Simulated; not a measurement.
# CrBr2 (C2/m): notebook

One crystal, CrBr2, is run at these levels: LDA; tasks: single point, equation of state.

Program: an electronic-structure code. These are calculated values, not measurements. Logs are shortened: lines on timing, memory, paths and dates and some standing lists are left out, and cuts for length are marked.

## Step 1: The structure

It takes space group C2/m (No. 12, monoclinic). Conventional cell: a = 7.489 Å, b = 3.662 Å, c = 6.507 Å, α = 90.00°, β = 96.41°, γ = 90.00°. Br (site symmetry m) has 2 Cr at 2.55 Å as nearest neighbours. Around Cr (site symmetry 2/m) lie 4 Br at 2.55 Å.

The cell is a database's computed one.

## Step 2: Single point, LDA, collinear spin, ferromagnetic start, 27.78 Å³/atom (volume scaled by 0.94)

The input, input.yaml:

```yaml
crystal:
  lattice:
    - [3.6682257341, -1.7936760423, 0.0]
    - [3.6682257341, 1.7936760423, 0.0]
    - [-0.7120092244, 0.0, 6.3339508813]
  atoms:
    - { symbol: Br, position: [0.354226, 0.354226, 0.766772] }
    - { symbol: Br, position: [0.645774, 0.645774, 0.233228] }
    - { symbol: Cr, position: [0.0, 0.0, 0.0], spin: 3.0 }
kpoints:
  mp_grid: { grid: [8, 8, 4] }
scf:
  occupations: { method: fermi_dirac, width: 0.05 }
hamiltonian:
  xc: lda
  pseudopotentials: { kind: all_electron, lapw: { basis_error: 0.002 } }
magnetization:
  spin_polarized: true
output:
  forces: true
  stress: true
  eigenvalues: true
```

Potentials or basis: all-electron LAPW, scalar-relativistic.

Started as:

```bash
$ dft run input.yaml --threads 4 --pin off --max-ram 12288MiB --backend cpu --events-out ev --progress --plain --runs-dir out
```

Standard output:

```text
Warning: RAYON_NUM_THREADS=4 ignored (pool sized by the plan → 4); use --threads N
LAPW: plane waves up to 8.313 Å⁻¹, error target 2.0e-3 eV per atom; small_component_spin mean_spin; Cr in spheres of 1.272 Å, 14 of its electrons in bands, Dirac shells []; Br in spheres of 1.221 Å, 25 of its electrons in bands, Dirac shells [] (how accurate: hamiltonian.pseudopotentials.lapw.basis_error, Limitations)
Engine: dft, x86_64-unknown-linux-gnu
Pseudopotentials: kind: all_electron
Pseudopotential: Br, LAPW, valence charge 25, lapw/all_electron/scalar/gaussian/Br, Koelling and Harmon's equation, gaussian nucleus
Pseudopotential: Cr, LAPW, valence charge 14, lapw/all_electron/scalar/gaussian/Cr, Koelling and Harmon's equation, gaussian nucleus
Functional definition: SPW92
  exchange = slater_x
  correlation = pw_c
Crystal: 3 atoms, lattice volume = 83.350 Å³
Basis set: ecut = 263.3096350354466 eV, 829 PW (Γ), FFT grids on a1−a2, a2, a3, exchange–correlation at level 2
Bands: 41, of which v1, the nominal top of the filled ones, is band 32 counted from 1 (31 counted from 0)
Symmetry: 4 space group operations
Space group: C2/m (ITA 12), of the structure as read, at distance tolerance 4.4e-5 Å
Magnetic group: BNS 12.58 (UNI 65), of the structure as read, at distance tolerance 4.4e-5 Å
k-points: 78 of 256
Non-local potential: Br, projectors of the file, none
Non-local potential: Cr, projectors of the file, none
Initial density: superposition of atomic densities (chi_scale 0.1, normalization cell, long waves kept (reshape's long-wave potential 0.28 eV rms))
Starting moments: Σ|m| = 3 μB on 1 of 3 sites
Initial wavefunctions: plane waves of lowest kinetic energy (no species holds an atomic orbital)
Functional: x = slater, c = lda
iter 1 solved again at ethr=9.46e-4 eV; its pass at ethr=1.00e-1 eV (dr2=6.05e-1 eV) is discarded
SCF iter   1: F=—  HF=-170214.196838 eV  |F-HF|=—  |Δ(HF+E_count)|=         —  Δρ=2.64e-2 (↑1.36e-2 ↓2.64e-2)  dr2=6.07e-1  dr2_m=2.42e-1  M=4.000 μB ∫|m|=4.067 μB  β_m=0.30  ethr=9.46e-4  ⟨swp⟩=2.1  Hψ=40450  notcnv=0
Mixer restart at iter 1: flushing history
preconditioner: auto → none  [metal: Δε(μ)=0.031 eV  Ē_g=11.048 eV  σ=0.050 eV  W_gap=0.15  n_scr=24 (ndim 8)  ℏωp=18.2 eV  f_vac=0.233  D(μ)=0.69/eV (n_scr^D=2)  sad-step TF]
SCF iter   2: F=—  HF=-170214.259819 eV  |F-HF|=—  |Δ(HF+E_count)|=   6.30e-2  Δρ=1.86e-2 (↑1.19e-2 ↓1.86e-2)  dr2=2.18e-1  dr2_m=1.52e-1  M=4.000 μB ∫|m|=4.105 μB  β_m=0.65  ethr=9.46e-4  ⟨swp⟩=2.5  Hψ=19821  notcnv=0
SCF iter   3: F=—  HF=-170214.522188 eV  |F-HF|=—  |Δ(HF+E_count)|=   2.62e-1  Δρ=1.04e-2 (↑1.04e-2 ↓7.56e-3)  dr2=7.97e-1  dr2_m=3.62e-3  M=4.000 μB ∫|m|=4.085 μB  β_m=0.53  ethr=3.41e-4  ⟨swp⟩=3.0  Hψ=21181  notcnv=0
SCF iter   4: F=—  HF=-170214.247450 eV  |F-HF|=—  |Δ(HF+E_count)|=   2.75e-1  Δρ=1.63e-3 (↑1.62e-3 ↓1.63e-3)  dr2=3.58e-2  dr2_m=9.64e-5  M=4.000 μB ∫|m|=4.150 μB  β_m=0.48  ethr=3.41e-4  ⟨swp⟩=3.0  Hψ=21239  notcnv=0
iter 5 solved again at ethr=7.08e-7 eV; its pass at ethr=5.60e-5 eV (dr2=4.53e-4 eV) is discarded
SCF iter   5: F=—  HF=-170214.240716 eV  |F-HF|=—  |Δ(HF+E_count)|=         —  Δρ=5.25e-4 (↑3.76e-4 ↓5.25e-4)  dr2=4.53e-4  dr2_m=4.87e-5  M=4.000 μB ∫|m|=4.145 μB  β_m=0.60  ethr=7.08e-7  ⟨swp⟩=2.0  Hψ=31993  notcnv=0
the basis was enlarged: its passes take 536.3 KiB over the memory plan, 4 of 4 planned eigensolver slots
SCF iter   6: F=—  HF=-170214.240791 eV  |F-HF|=—  |Δ(HF+E_count)|=   7.49e-5  Δρ=1.13e-4 (↑1.13e-4 ↓5.35e-5)  dr2=4.37e-5  dr2_m=2.43e-6  M=4.000 μB ∫|m|=4.145 μB  β_m=0.61  ethr=7.08e-7  ⟨swp⟩=2.1  Hψ=18290  notcnv=0
SCF iter   7: F=—  HF=-170214.240783 eV  |F-HF|=—  |Δ(HF+E_count)|=   8.09e-6  Δρ=1.81e-5 (↑1.81e-5 ↓1.29e-5)  dr2=7.44e-7  dr2_m=8.15e-8  M=4.000 μB ∫|m|=4.144 μB  β_m=0.68  ethr=6.83e-8  ⟨swp⟩=2.5  Hψ=18518  notcnv=0
SCF iter   8: F=—  HF=-170214.240784 eV  |F-HF|=—  |Δ(HF+E_count)|=   5.32e-7  Δρ=5.43e-6 (↑5.43e-6 ↓4.45e-6)  dr2=1.05e-7  dr2_m=6.11e-9  M=4.000 μB ∫|m|=4.144 μB  β_m=0.65  ethr=1.16e-9  ⟨swp⟩=3.0  Hψ=19011  notcnv=0
SCF iter   9: F=—  HF=-170214.240784 eV  |F-HF|=—  |Δ(HF+E_count)|=   1.26e-8  Δρ=1.44e-6 (↑1.10e-6 ↓1.44e-6)  dr2=9.56e-10  dr2_m=1.06e-9  M=4.000 μB ∫|m|=4.144 μB  β_m=0.74  ethr=1.64e-10  ⟨swp⟩=2.5  Hψ=18367  notcnv=0
SCF iter  10: F=-170214.240784 eV  HF=-170214.240784 eV  |F-HF|=3.46e-9  |Δ(HF+E_count)|=  5.24e-10  Δρ=6.49e-7 (↑6.49e-7 ↓3.61e-7)  dr2=1.12e-9  dr2_m=6.08e-11  M=4.000 μB ∫|m|=4.144 μB  ethr=6.25e-12 (applied; sched 1.49e-12)  ⟨swp⟩=2.7  Hψ=18547  notcnv=0
SCF 1 converged in 10 iterations: F = -170214.240784 eV  dr2 = 1.12e-9
SCF converged after 10 iterations
Magnetization: 4.0000 μB (34.0000 up, 30.0000 down)
Absolute magnetization: 4.1440 μB (∫|ρ↑−ρ↓|)
Spin contamination: 0.0325 ħ² per cell (⟨S²⟩ above its minimum at these occupations)
Per-site moments (μB) at R_I (Å): [(0.003696599325174077, 1.221378353336968), (0.003696599325174077, 1.221378353336968), (3.6094269903109684, 1.2717507407736492)]
Free energy (F): -170214.240784 eV
Harris-Foulkes:  -170214.240784 eV  (|F-HF|=3.46e-9)
Internal energy: -170214.239463 eV  (E = F + TS)
E sigma→0 (E₀):  -170214.240123 eV
Entropy (-TS):   -0.001321 eV (-0.440 meV/atom)
Fermi energy:    6.969714 eV
--- Per-component energies (eV) ---
  E_band       = -4249.731742
  E_kinetic    = 174039.198641
  E_xc         = -6115.016677
  E_electrostatic = -338138.421427  (all electrons and nuclei)
  E_smearing   = -0.001321  (= −TS)
  E_closure    = 0.000000  (closes the sum)
  E_atoms      = -170198.170161  (free atoms, spherical and without spin; not in F)
  Σ components = -170214.240784   (vs F -170214.240784, Δ=0.00e0)
  Basis errors (estimates in eV, not in F): energy 9.6e-4 per atom: plane waves 8.1e-4 (4.9e-4 summed), levels above the bands 9.9e-71, relativity 5.2e-9, radial functions 1.5e-4, core shells 4.5e-8; eigenvalues (radial functions only) 3.5e-6; not estimated: angular momenta, meshes, grids; target (lapw.basis_error) 2.0e-3; muffin-tin radii Cr 1.272 Å, Br 1.221 Å
--- Forces (eV/Å), atoms counted from 1 ---
  atom   1  Br    -0.00178585    -0.00000000     0.17027828
  atom   2  Br     0.00178585     0.00000000    -0.17027828
  atom   3  Cr     0.00000000     0.00000000     0.00000000
  max |Σ_I F_I| component: 2.17e-19 eV/Å
--- Stress (GPa, compression-positive) ---
       -2.151442       0.000000      -0.046335
        0.000000      -2.271332       0.000000
       -0.046335       0.000000      -1.851705
  P = ⅓ Tr σ = -2.0915 GPa (-20.915 kbar)
--- Band table (eV; the first three rows and the last of 156) ---
  k-point 0 ↑: bands = ["-225.0583", "-225.0583", "-161.0918", "-161.0918", "-161.0801", "-161.0801", "-161.0364", "-161.0364", "-65.2278", "-54.9585", "-54.9584", "-54.9552", "-54.9550", "-54.9212", "-54.9212", "-54.9126", "-54.9125", "-54.9055", "-54.9054", "-37.0657", "-37.0654", "-36.7120", "-9.5538", "-8.8646", "0.8260", "2.5605", "2.7439", "4.1892", "4.2180", "4.2874", "5.2176", "5.6532", "5.7684", "6.6658", "7.7504", "9.1900", "10.2292", "13.1064", "15.1386", "15.6374", "16.0116"]
  k-point 1 ↑: bands = ["-225.0583", "-225.0583", "-161.0918", "-161.0918", "-161.0801", "-161.0801", "-161.0364", "-161.0364", "-65.2278", "-54.9586", "-54.9584", "-54.9552", "-54.9550", "-54.9212", "-54.9212", "-54.9125", "-54.9125", "-54.9055", "-54.9054", "-37.0657", "-37.0654", "-36.7120", "-9.5079", "-8.9238", "1.0812", "2.5747", "2.7595", "3.7114", "4.1528", "4.1825", "5.2637", "5.6525", "5.7782", "6.7146", "7.7991", "9.8045", "10.3362", "13.0170", "14.5146", "15.4528", "15.6311"]
  k-point 2 ↑: bands = ["-225.0583", "-225.0583", "-161.0918", "-161.0918", "-161.0801", "-161.0801", "-161.0364", "-161.0364", "-65.2278", "-54.9586", "-54.9584", "-54.9552", "-54.9550", "-54.9212", "-54.9212", "-54.9125", "-54.9125", "-54.9055", "-54.9055", "-37.0657", "-37.0654", "-36.7120", "-9.4508", "-8.9942", "1.4441", "2.5892", "2.7829", "3.0971", "4.1161", "4.1470", "5.2815", "5.6517", "5.7849", "6.7535", "7.8478", "10.3002", "10.7357", "12.6851", "13.9709", "15.2432", "15.2822"]
  k-point 77 ↓: bands = ["-225.0586", "-225.0586", "-161.0972", "-161.0972", "-161.0847", "-161.0847", "-161.0279", "-161.0279", "-61.6943", "-54.9669", "-54.9668", "-54.9641", "-54.9639", "-54.9181", "-54.9180", "-54.9087", "-54.9086", "-54.8980", "-54.8980", "-33.8046", "-33.7970", "-32.8899", "-9.0960", "-8.8198", "1.0623", "1.7195", "3.1822", "3.3677", "3.8929", "3.9359", "7.7059", "9.0552", "9.2618", "9.4370", "9.7032", "11.0192", "11.4002", "13.2258", "15.2675", "15.4688", "16.7456"]
```

Wall time 33 s (4 threads of Intel Xeon Platinum 8259CL at 2.50GHz (Skylake/Cascade Lake), shared host); peak memory 0.91 GiB.

What came out:

- Free energy: -170214.2408 eV
- Pressure: -2.1 GPa
- Largest force: 0.170 eV/Å
- Band gap on the k mesh: 0.28 eV, indirect (least direct gap 0.51 eV)
- Net moment: 4.00 μB per cell
- Absolute moment: 4.14 μB per cell
- Site moments: Br +0.00; Cr +3.61 μB

## Step 3: Single point, LDA, collinear spin, ferromagnetic start, 28.37 Å³/atom (volume scaled by 0.96)

Edit input.yaml of step 2 so:

```diff
@@ -2,5 +2,5 @@
   lattice:
-    - [3.6682257341, -1.7936760423, 0.0]
-    - [3.6682257341, 1.7936760423, 0.0]
-    - [-0.7120092244, 0.0, 6.3339508813]
+    - [3.6940591609, -1.8063079799, 0.0]
+    - [3.6940591609, 1.8063079799, 0.0]
+    - [-0.717023539, 0.0, 6.3785576389]
   atoms:
```

Potentials or basis: all-electron LAPW, scalar-relativistic.

Started as:

```bash
$ dft run input.yaml --threads 4 --pin off --max-ram 12288MiB --backend cpu --events-out ev --progress --plain --runs-dir out
```

Wall time 30 s (4 threads of Intel Xeon Platinum 8259CL at 2.50GHz (Skylake/Cascade Lake), shared host); peak memory 0.9 GiB.

The run converged. Its results:

```yaml
Free_energy: -170214.2131 eV
Pressure: -2.9 GPa
Largest_force: 0.315 eV/Å
Band_gap_on_the_k_mesh: 0.28 eV, indirect (least direct gap 0.51 eV)
Net_moment: 4.00 μB per cell
Absolute_moment: 4.16 μB per cell
Site_moments: Br -0.00; Cr +3.63 μB
```

## Step 4: Single point, LDA, collinear spin, ferromagnetic start, 28.97 Å³/atom (volume scaled by 0.98)

Edit input.yaml of step 3 so:

```diff
@@ -2,5 +2,5 @@
   lattice:
-    - [3.6940591609, -1.8063079799, 0.0]
-    - [3.6940591609, 1.8063079799, 0.0]
-    - [-0.717023539, 0.0, 6.3785576389]
+    - [3.719536236, -1.81876567, 0.0]
+    - [3.719536236, 1.81876567, 0.0]
+    - [-0.7219686852, 0.0, 6.4225490817]
   atoms:
```

Started as:

```bash
$ dft run input.yaml --threads 4 --pin off --max-ram 12288MiB --backend cpu --events-out ev --progress --plain --runs-dir out
```

Wall time 28 s (4 threads of Intel Xeon Platinum 8259CL at 2.50GHz (Skylake/Cascade Lake), shared host); peak memory 0.9 GiB.

It converged, with:

```
Free energy            : -170214.1773 eV
Pressure               : -3.6 GPa
Largest force          : 0.452 eV/Å
Band gap on the k mesh : 0.28 eV, indirect (least direct gap 0.50 eV)
Net moment             : 4.00 μB per cell
Absolute moment        : 4.17 μB per cell
Site moments           : Br -0.01; Cr +3.65 μB
```

## Step 5: Single point, LDA, collinear spin, ferromagnetic start, 29.56 Å³/atom

Edit input.yaml of step 4 so:

```diff
@@ -2,5 +2,5 @@
   lattice:
-    - [3.719536236, -1.81876567, 0.0]
-    - [3.719536236, 1.81876567, 0.0]
-    - [-0.7219686852, 0.0, 6.4225490817]
+    - [3.744669, -1.831055, 0.0]
+    - [3.744669, 1.831055, 0.0]
+    - [-0.726847, 0.0, 6.465946]
   atoms:
```

Started as:

```bash
$ dft run input.yaml --threads 4 --pin off --max-ram 12288MiB --backend cpu --events-out ev --progress --plain --runs-dir out
```

Wall time 28 s (4 threads of Intel Xeon Platinum 8259CL at 2.50GHz (Skylake/Cascade Lake), shared host); peak memory 0.9 GiB.

It converged, with:

| Quantity | Value |
| --- | --- |
| Free energy | -170214.1342 eV |
| Pressure | -4.2 GPa |
| Largest force | 0.579 eV/Å |
| Band gap on the k mesh | 0.28 eV, indirect (least direct gap 0.50 eV) |
| Net moment | 4.00 μB per cell |
| Absolute moment | 4.18 μB per cell |
| Site moments | Br -0.01; Cr +3.67 μB |

## Step 6: Single point, LDA, collinear spin, ferromagnetic start, 30.15 Å³/atom (volume scaled by 1.02)

Edit input.yaml of step 5 so:

```diff
@@ -2,5 +2,5 @@
   lattice:
-    - [3.744669, -1.831055, 0.0]
-    - [3.744669, 1.831055, 0.0]
-    - [-0.726847, 0.0, 6.465946]
+    - [3.7694688552, -1.8431815455, 0.0]
+    - [3.7694688552, 1.8431815455, 0.0]
+    - [-0.7316606966, 0.0, 6.5087680824]
   atoms:
```

Potentials or basis: all-electron LAPW, scalar-relativistic.

Started as:

```bash
$ dft run input.yaml --threads 4 --pin off --max-ram 12288MiB --backend cpu --events-out ev --progress --plain --runs-dir out
```

It took 34 s on 4 threads of Intel Xeon Platinum 8259CL at 2.50GHz (Skylake/Cascade Lake), shared host; peak memory 0.9 GiB.

It converged, with:

```yaml
Free_energy: -170214.0849 eV
Pressure: -4.7 GPa
Largest_force: 0.696 eV/Å
Band_gap_on_the_k_mesh: 0.28 eV, indirect (least direct gap 0.49 eV)
Net_moment: 4.00 μB per cell
Absolute_moment: 4.19 μB per cell
Site_moments: Br -0.01; Cr +3.69 μB
```

## Step 7: Single point, LDA, collinear spin, ferromagnetic start, 30.74 Å³/atom (volume scaled by 1.04)

Edit input.yaml of step 6 so:

```diff
@@ -2,5 +2,5 @@
   lattice:
-    - [3.7694688552, -1.8431815455, 0.0]
-    - [3.7694688552, 1.8431815455, 0.0]
-    - [-0.7316606966, 0.0, 6.5087680824]
+    - [3.7939466115, -1.8551505922, 0.0]
+    - [3.7939466115, 1.8551505922, 0.0]
+    - [-0.7364118732, 0.0, 6.5510339945]
   atoms:
```

Started as:

```bash
$ dft run input.yaml --threads 4 --pin off --max-ram 12288MiB --backend cpu --events-out ev --progress --plain --runs-dir out
```

It took 35 s on 4 threads of Intel Xeon Platinum 8259CL at 2.50GHz (Skylake/Cascade Lake), shared host; peak memory 0.87 GiB.

It converged, with:

| Property | Result |
| --- | --- |
| Free energy | -170214.0301 eV |
| Pressure | -5.2 GPa |
| Largest force | 0.803 eV/Å |
| Band gap on the k mesh | 0.29 eV, indirect (least direct gap 0.48 eV) |
| Net moment | 4.00 μB per cell |
| Absolute moment | 4.20 μB per cell |
| Site moments | Br -0.02; Cr +3.71 μB |

## Step 8: Single point, LDA, collinear spin, ferromagnetic start, 31.33 Å³/atom (volume scaled by 1.06)

Edit input.yaml of step 7 so:

```diff
@@ -2,5 +2,5 @@
   lattice:
-    - [3.7939466115, -1.8551505922, 0.0]
-    - [3.7939466115, 1.8551505922, 0.0]
-    - [-0.7364118732, 0.0, 6.5510339945]
+    - [3.8181125281, -1.8669671566, 0.0]
+    - [3.8181125281, 1.8669671566, 0.0]
+    - [-0.7411025211, 0.0, 6.5927614507]
   atoms:
```

Started as:

```bash
$ dft run input.yaml --threads 4 --pin off --max-ram 12288MiB --backend cpu --events-out ev --progress --plain --runs-dir out
```

It took 37 s on 4 threads of Intel Xeon Platinum 8259CL at 2.50GHz (Skylake/Cascade Lake), shared host; peak memory 0.89 GiB.

Results (log left out):

| Item | Value |
| --- | --- |
| Free energy | -170213.9704 eV |
| Pressure | -5.6 GPa |
| Largest force | 0.902 eV/Å |
| Band gap on the k mesh | 0.29 eV, indirect (least direct gap 0.48 eV) |
| Net moment | 4.00 μB per cell |
| Absolute moment | 4.22 μB per cell |
| Site moments | Br -0.02; Cr +3.73 μB |

## Step 9: Equation of state, LDA, collinear spin, ferromagnetic start

Potentials or basis: all-electron LAPW, scalar-relativistic.

No new run: the results of the series are fitted here.

Results:

- Equilibrium volume: 26.50 Å³/atom (rough: see the caveat)
- Bulk modulus at fixed shape and positions: 50 GPa (rough)

Energy against volume, from the lowest point:
```tsv
volume (Å³/atom)	energy (meV/atom)
27.783	0.00
28.374	9.22
28.966	21.17
29.557	35.52
30.148	51.96
30.739	70.22
31.330	90.14
```

Caveat: the minimum lies near or beyond the end of the volumes run; the cell was scaled at fixed shape and fractional positions, which overstates the stiffness of a crystal with free parameters, most of all of layers and chains.
